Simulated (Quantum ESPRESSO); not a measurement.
# YTl under changes of volume

One of the cells (26.388 Å³/atom); the others are scaled copies at fixed shape and fractional positions:

```
Tl Y
1.0
     3.75100    0.00000    0.00000
     0.00000    3.75100    0.00000
     0.00000    0.00000    3.75100
Tl Y
1 1
Direct
  0.00000 0.00000 0.00000
  0.50000 0.50000 0.50000
```

```yaml
Program: Quantum ESPRESSO 7.5
Functional: PBE
Potentials_or_basis: SSSP 1.3 efficiency PBE
Cutoff: 748 eV
Density_cutoff: 5987 eV
k_mesh: 7 × 7 × 7
Occupations: fermi-dirac, width 0.05 eV
Spin: no spin polarisation
```

```tsv
volume (Å³/atom)	energy over the lowest point (meV/atom)	pressure (GPa)
24.805	51.61	6.7
25.333	31.83	5.0
25.861	17.30	3.5
26.388	7.49	2.2
26.916	?	?
27.444	0.00	-0.1
27.972	1.46	-1.1
```

Question: What does the run at 26.916 Å³/atom give?

Answer: Energy over the lowest point 1.86 meV/atom; pressure 1.0 GPa.

Worked out: A Birch-Murnaghan fit of order 3 (a polynomial in V^(-2/3)) to the other rows has its minimum at 27.47 Å³/atom with B0 = V·E''(V) = 53 GPa and B' = 4.9. It gives 1.87 meV/atom at 26.916 Å³/atom, against the run's 1.86, and -dE/dV = 1.1 GPa, against 1.0.

Energies are extrapolated to zero smearing.

Cost: 7 timed runs behind this (PBE single point; inputs of 2 atoms) needed 24 to 30 s of wall time each (median 30 s), on one thread of Arm Neoverse V1. Launch command: `OMP_NUM_THREADS=1 pw.x -in pw.in > pw.out`. The hosts were shared with other jobs.
